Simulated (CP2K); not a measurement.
# AlNi (Pm-3m) in CP2K: equation of state, part 2 of 2

CP2K 2026.2. The steps go on from the part before.

**8. Single point, PBE, collinear spin, ferromagnetic start, 12.67 Å³/atom (volume scaled by 1.06)**

File alni_eos.inp:

```
&GLOBAL
  PROJECT alni_eos
  RUN_TYPE ENERGY_FORCE
  PRINT_LEVEL LOW
&END GLOBAL
&FORCE_EVAL
  METHOD QS
  STRESS_TENSOR ANALYTICAL
  &DFT
    BASIS_SET_FILE_NAME BASIS_MOLOPT_UZH
    POTENTIAL_FILE_NAME POTENTIAL_UZH
    UKS T
    MULTIPLICITY 2
    WFN_RESTART_FILE_NAME previous-RESTART.kp
    &MGRID
      CUTOFF 650
      REL_CUTOFF 60
      NGRIDS 5
    &END MGRID
    &QS
      METHOD GPW
      EPS_DEFAULT 1.0E-10
    &END QS
    &KPOINTS
      SCHEME MONKHORST-PACK 9 9 9
      GAMMA_CENTERED T
      SYMMETRY T
      SYMMETRY_BACKEND SPGLIB
    &END KPOINTS
    &SCF
      SCF_GUESS RESTART
      EPS_SCF 1.0E-6
      MAX_SCF 150
      ADDED_MOS 13 14
      CHOLESKY OFF
      EPS_EIGVAL 1.0E-7
      &DIAGONALIZATION ON
        ALGORITHM STANDARD
      &END DIAGONALIZATION
      &MIXING ON
        METHOD BROYDEN_MIXING
        ALPHA 0.2
        BETA 1.5
        NBUFFER 10
      &END MIXING
      &SMEAR ON
        METHOD FERMI_DIRAC
        ELECTRONIC_TEMPERATURE 580.23
      &END SMEAR
    &END SCF
    &XC
      &XC_FUNCTIONAL
        &GGA_X_PBE
        &END GGA_X_PBE
        &GGA_C_PBE
        &END GGA_C_PBE
      &END XC_FUNCTIONAL
    &END XC
    &PRINT
      &KPOINTS ON
      &END KPOINTS
      &MULLIKEN ON
      &END MULLIKEN
      &MO ON
        ENERGIES T
        OCCUPATION_NUMBERS T
        &EACH
          QS_SCF 0
        &END EACH
        ADD_LAST NUMERIC
      &END MO
    &END PRINT
  &END DFT
  &SUBSYS
    &CELL
      A 2.9375045414 0.0000000000 0.0000000000
      B 0.0000000000 2.9375045414 0.0000000000
      C 0.0000000000 0.0000000000 2.9375045414
      PERIODIC XYZ
    &END CELL
    &COORD
      SCALED
      Ni  0.5000000000 0.5000000000 0.5000000000
      Al  0.0000000000 0.0000000000 0.0000000000
    &END COORD
    &KIND Ni
      BASIS_SET TZVP-MOLOPT-PBE-GTH-q18
      POTENTIAL GTH-PBE-q18
      MAGNETIZATION 1.0
    &END KIND
    &KIND Al
      BASIS_SET TZVP-MOLOPT-PBE-GTH-q3
      POTENTIAL GTH-PBE-q3
    &END KIND
    &PRINT
      &ATOMIC_COORDINATES ON
      &END ATOMIC_COORDINATES
      &CELL ON
      &END CELL
    &END PRINT
  &END SUBSYS
  &PRINT
    &FORCES ON
    &END FORCES
    &STRESS_TENSOR ON
    &END STRESS_TENSOR
  &END PRINT
&END FORCE_EVAL
```

Potentials or basis: POTENTIAL_UZH Ni GTH-PBE-q18, Al GTH-PBE-q3; TZVP-MOLOPT-PBE-GTH basis.

Launch:

```console
OMP_NUM_THREADS=1 cp2k.psmp -i alni_eos.inp -o alni_eos.out
```

alni_eos.out:

```text

 CP2K| version string:                                       CP2K version 2026.2
 CP2K| Input file name                                              alni_eos.inp

 GLOBAL| Force Environment number                                              1
 GLOBAL| Basis set file name                                    BASIS_MOLOPT_UZH
 GLOBAL| Potential file name                                       POTENTIAL_UZH
 GLOBAL| MM Potential file name                                     MM_POTENTIAL
 GLOBAL| Coordinate file name                                      __STD_INPUT__
 GLOBAL| Method name                                                        CP2K
 GLOBAL| Project name                                                   alni_eos
 GLOBAL| Run type                                                   ENERGY_FORCE
 GLOBAL| FFT library                                                       FFTW3
[... 6 lines left out ...]
 GLOBAL| Total number of message passing processes                             1
 GLOBAL| Number of threads for this process                                    1
 GLOBAL| CPU model name                          Intel(R) Xeon(R) Platinum 8488C

 CELL| Volume [angstrom^3]:                                            25.347530
 CELL| Vector a [angstrom]:       2.938     0.000     0.000   |a| =     2.937505
 CELL| Vector b [angstrom]:       0.000     2.938     0.000   |b| =     2.937505
 CELL| Vector c [angstrom]:       0.000     0.000     2.938   |c| =     2.937505
 CELL| Angle (b,c), alpha [degree]:                                    90.000000
 CELL| Angle (a,c), beta  [degree]:                                    90.000000
 CELL| Angle (a,b), gamma [degree]:                                    90.000000
 CELL| Numerically orthorhombic:                                             YES
 CELL| Periodicity                                                           XYZ

 CELL_REF| Volume [angstrom^3]:                                        25.347530
 CELL_REF| Vector a [angstrom     2.938     0.000     0.000   |a| =     2.937505
 CELL_REF| Vector b [angstrom     0.000     2.938     0.000   |b| =     2.937505
 CELL_REF| Vector c [angstrom     0.000     0.000     2.938   |c| =     2.937505
 CELL_REF| Angle (b,c), alpha [degree]:                                90.000000
 CELL_REF| Angle (a,c), beta  [degree]:                                90.000000
 CELL_REF| Angle (a,b), gamma [degree]:                                90.000000
 CELL_REF| Numerically orthorhombic:                                         YES
 CELL_REF| Periodicity                                                       XYZ

[... 9 lines left out ...]

[... 146 lines left out ...]
 MO| ALPHA EIGENVALUES AND OCCUPATION NUMBERS FOR K POINT 1
 MO|
 MO|  Index      Eigenvalue [a.u.]        Eigenvalue [eV]             Occupation
 MO|      1              -3.416616             -92.970846               1.000000
 MO|      2              -1.961861             -53.384961               1.000000
 MO|      3              -1.961861             -53.384945               1.000000
 MO|      4              -1.961861             -53.384944               1.000000
 MO|      5               0.225544               6.137358               1.000000
 MO|      6               0.234489               6.380782               1.000000
[... 286 lines left out ...]
 MO|     23               1.525707              41.516611               0.000000
 MO|     24               1.616551              43.988586               0.000000
 MO| Sum:                                                              11.000000
 MO| E(Fermi):            0.371994 a.u.         10.122475 eV
 MO| Band gap:            0.038690 a.u.          1.052806 eV

 MO| ALPHA EIGENVALUES AND OCCUPATION NUMBERS FOR K POINT 6
 MO|
 MO|  Index      Eigenvalue [a.u.]        Eigenvalue [eV]             Occupation
 MO|      1              -3.416639             -92.971482               1.000000
 MO|      2              -1.961887             -53.385652               1.000000
 MO|      3              -1.961744             -53.381763               1.000000
 MO|      4              -1.961742             -53.381721               1.000000
 MO|      5               0.193911               5.276593               1.000000
 MO|      6               0.237298               6.457205               1.000000
[... 106 lines left out ...]
 MO|     23               1.520951              41.387183               0.000000
 MO|     24               1.613127              43.895424               0.000000
 MO| Sum:                                                              10.972768
 MO| E(Fermi):            0.371994 a.u.         10.122475 eV

 [... the levels of further k-points ...]

  Integrated spin density:                                         -0.0000000008
  Integrated absolute spin density:                                 0.0000000014

 !-----------------------------------------------------------------------------!
                     Mulliken Population Analysis

 #  Atom  Element  Kind  Atomic population (alpha,beta) Net charge  Spin moment
       1     Ni       1         8.938113     8.938113     0.123774    -0.000000
       2     Al       2         1.561887     1.561887    -0.123774     0.000000
 # Total charge and spin       10.500000    10.500000     0.000000    -0.000000

 !-----------------------------------------------------------------------------!

 ENERGY| Total FORCE_EVAL ( QS ) energy [hartree]           -171.916440714204441

 FORCES| Atomic forces [hartree/bohr]
 FORCES|   Atom     x               y               z               |f|
 FORCES|      1 -8.70773239E-09 -1.22222074E-08 -1.19407318E-08   1.91778006E-08
 FORCES|      2  8.73983089E-09  1.22678091E-08  1.20229951E-08   1.92726800E-08
 FORCES| Sum     3.20984955E-11  4.56016343E-11  8.22632597E-11
 FORCES| Total atomic force                                       9.93834310E-11

 STRESS| Analytical stress tensor [bar]
 STRESS|                        x                   y                   z
 STRESS|      x       -6.49127456190E+04  -3.11368124390E-03  -7.12996324357E-03
 STRESS|      y       -3.11368124390E-03  -6.49127453636E+04  -9.58343200845E-03
 STRESS|      z       -7.12996324357E-03  -9.58343200845E-03  -6.49127448877E+04
 STRESS| 1/3 Trace                                            -6.49127452901E+04
 STRESS| Determinant                                          -2.73520530498E+14

 STRESS| Eigenvectors and eigenvalues of the analytical stress tensor [bar]
 STRESS|                        1                   2                   3
 STRESS| Eigenvalues  -6.49127587748E+04  -6.49127425643E+04  -6.49127345311E+04
 STRESS|      x           0.490097473237     -0.809531223891     -0.323208391402
 STRESS|      y           0.579248833355      0.579547625574     -0.573232360173
 STRESS|      z           0.651364149907      0.093721647649      0.752954843917
```

What came out:

- Free energy: -4678.0843 eV
- Pressure: -6.5 GPa
- Net moment: 0.00 μB per cell
- Absolute moment: 0.00 μB per cell
- Mulliken charges: Ni +0.12; Al -0.12 e

Caveat: Mulliken charges move with the basis; the basis of atomic orbitals isn't converged, which shifts pressures, moduli and gaps.

**9. Equation of state, PBE, collinear spin, ferromagnetic start**

Potentials or basis: POTENTIAL_UZH Ni GTH-PBE-q18, Al GTH-PBE-q3; TZVP-MOLOPT-PBE-GTH basis.

This step only gathers the single runs of the series.

Results:

```
Equilibrium volume                      : 12.11 Å³/atom
Bulk modulus                            : 157 GPa
Pressure derivative of the bulk modulus : 4.3
```

Energy against volume, from the lowest point:
```
volume (Å³/atom)  energy (meV/atom)
          11.239              34.58
          11.478              17.36
          11.717               6.25
          11.956               0.65
          12.196               0.00
          12.435               3.81
          12.674              11.62
```

Caveat: the basis of atomic orbitals isn't converged, which shifts pressures, moduli and gaps.
